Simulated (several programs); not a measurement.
ZnGaAsSe (R3m) from semi-empirical methods to plane-wave DFT

ZnGaAsSe (R3m) from a database of computed structures, relaxed with r2SCAN in the unnamed code, was computed with several methods. It is trigonal, R3m (No. 160); conventional cell a = 4.003 Å, c = 19.700 Å, 22.78 Å³ an atom. Around Zn lie 1 As at 2.43 Å and 3 Se at 2.48 Å; around Ga lie 3 As at 2.44 Å and 1 Se at 2.47 Å; around As lie 1 Zn at 2.43 Å and 3 Ga at 2.44 Å; around Se lie 1 Ga at 2.47 Å and 3 Zn at 2.48 Å. No spin polarisation and no zero-point or thermal motion.

```
Zn Ga As Se
1.0
     2.00157    1.15561    6.56670
    -2.00157    1.15561    6.56670
     0.00000   -2.31121    6.56670
Zn Ga As Se
1 1 1 1
Direct
  0.00223 0.00223 0.00223
  0.49831 0.49831 0.49831
  0.12556 0.12556 0.12556
  0.62391 0.62391 0.62391
```

Gaps and times are for a single point on this cell; volume and bulk modulus come from each method's own relaxation or energy curve at fixed shape, which is too stiff where a cell has free coordinates or axes. Times are rough, from shared hosts (Arm Neoverse V1; Intel Xeon Platinum 8488C). A dagger marks a closed or tiny gap in a crystal that DFT finds insulating: a failure of the method or a wrong SCF state. A double dagger marks a value from a curve with shape and coordinates held. PM6 (MOPAC), PM7 (MOPAC), GFN1-xTB (tblite), GFN2-xTB (tblite) treat a cluster of cells at its zone centre, which samples few k points: where these miss a band edge, the gap comes out too large for that reason alone. Gaps from k meshes are read at a limited set of points (mesh, symmetry points, PBE's band edges), so each method's own least gap may be somewhat smaller. xTB and the PM methods were fitted mostly to molecules, and can miss a solid's gap by electronvolts. Minimal bases can be far off for gaps. Times of the plane-wave ladder aren't listed, since it ran on unlike processors and cards. GLLB-SC's gap includes the derivative discontinuity. G0W0 is at finite bands, cutoff and mesh. d marks a direct gap, i an indirect one (no mark: not told apart), a dash a value that wasn't computed or didn't pass its checks.

| method | kind | gap (eV) | own volume (Å³/atom) | bulk modulus (GPa) | atoms computed | processor time |
| --- | --- | --- | --- | --- | --- | --- |
| PBEsol | semilocal | – | 22.55 | – | 4 | – |
| light PBE (260 eV and a coarse mesh) | light plane-wave | 0.73 d | – | – | 4 | 3.7 s |
| GFN1-xTB (tblite) | tight binding | 0.00† | 24.76‡ | 52‡ | cluster | – |
| GFN2-xTB (tblite) | tight binding | 2.62 | – | – | cluster | – |
| PM6 (MOPAC) | semi-empirical | 2.33 | – | – | cluster | – |
| PBE/single zeta (GPAW) | small basis | 0.79 d | – | – | 4 | – |
| LDA | semilocal | 0.54 d | – | – | 4 | – |
| PBE | semilocal | 0.77 d | 23.68 | 58‡ | 4 | – |
| PBE/SZV (CP2K) | small basis | 1.15 d | 24.78‡ | 70‡ | 4 | – |
| PM7 (MOPAC) | semi-empirical | 2.62 | – | – | cluster | – |
| r2SCAN | semilocal | 1.28 d | 22.78 | 68‡ | 4 | – |
| PBE/DZVP (CP2K) | small basis | 0.75 d | 24.01‡ | 65‡ | 4 | – |
| PBE+SOC | semilocal | 0.66 d | – | – | 4 | – |
| GLLB-SC (GPAW) | model potential | 1.43 | – | – | 4 | – |
| G0W0@PBE (120 eV screening cutoff) | many-body | 1.62 | – | – | 4 | – |

Against r2SCAN (1.28 eV) and with closed or daggered gaps left aside, the nearest gap at the points sampled is that of PBE/SZV (CP2K) (-0.13 eV) and the farthest that of PM7 (MOPAC) (+1.34 eV). r2SCAN is only a yardstick of convenience: semilocal gaps usually lie below measured ones, which GLLB-SC and hybrids aim to mend.

Volumes against r2SCAN's: PBEsol -1.0 %, PBE +3.9 %.

Only the rows marked +SOC include spin-orbit coupling.
